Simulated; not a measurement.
ZnIn2S4: Field gradients at the nuclei

The cell is a Materials Project structure (computed, not necessarily an observed phase), atoms as given.

```
Zn In S
1.0
     3.92476    0.00000    0.00000
    -1.96238    3.39894    0.00000
     0.00000    0.00000   25.30957
Zn In S
2 4 8
Direct
  0.00000 0.00000 0.41189
  0.00000 0.00000 0.91189
  0.33333 0.66667 0.09735
  0.66667 0.33333 0.59735
  0.66667 0.33333 0.25556
  0.33333 0.66667 0.75556
  0.66667 0.33333 0.43172
  0.33333 0.66667 0.93172
  0.33333 0.66667 0.19436
  0.00000 0.00000 0.30514
  0.00000 0.00000 0.55447
  0.66667 0.33333 0.69436
  0.00000 0.00000 0.80514
  0.00000 0.00000 0.05447
```

Sites (sets of like atoms) are named by element and the number of their first atom in this list.

Method: Kohn–Sham DFT, PBE, plane waves and PAW, scalar-relativistic, 420 eV cutoff, Γ-centred 8×8×2 k-points, Fermi–Dirac smearing 0.02 eV.

Conventions: |V_zz| ≥ |V_yy| ≥ |V_xx|, η = (V_xx − V_yy)/V_zz, C_Q = eQV_zz/h. Directions are in the Cartesian axes of the cell vectors above, for the atom listed; none is given where the gradient is under 0.02 or η is above 0.95.

Question: Give the quadrupolar parameters of the distinct sites.

Answer: 

```tsv
site	first atom	first shell	V_zz (10²¹ V/m²)	η	direction of V_zz (x, y, z)
Zn	1	4 S at 2.32–2.70 Å	8.91	0.00	0.00 0.00 1.00
In3	3	4 S at 2.46–2.51 Å	-4.46	0.00	0.00 0.00 1.00
In5	5	6 S at 2.59–2.74 Å	5.29	0.00	0.00 0.00 1.00
S7	7	3 Zn at 2.32 Å	-8.14	0.00	0.00 0.00 1.00
S9	9	4 In at 2.46–2.74 Å	9.38	0.00	0.00 0.00 1.00
S10	10	3 In at 2.59 Å, 1 Zn at 2.70 Å	-2.93	0.00	0.00 0.00 1.00
S11	11	3 In at 2.51 Å	-5.65	0.00	0.00 0.00 1.00
```

An axis of threefold or higher order runs through Zn, In3, In5, S7, S9 and S10 and others, so V_zz lies along it and η is zero.

Without spin–orbit coupling (the program notes it for In) the gradients can shift by some per cent, and by up to a factor of two, as the program warns. With a gap of 0.12 eV under a smearing of 0.02 eV the band edges are partly filled, so small gradients can hang on the smearing and the k-mesh.

The run took 63 s of wall time (63 s of CPU time) and 0.73 GiB at its peak, on 1 thread of Arm Neoverse V2 (aarch64; 8 cores open to the job, memory cap 2.5 GiB, no GPU), a shared host with a load of 0.8 a core.
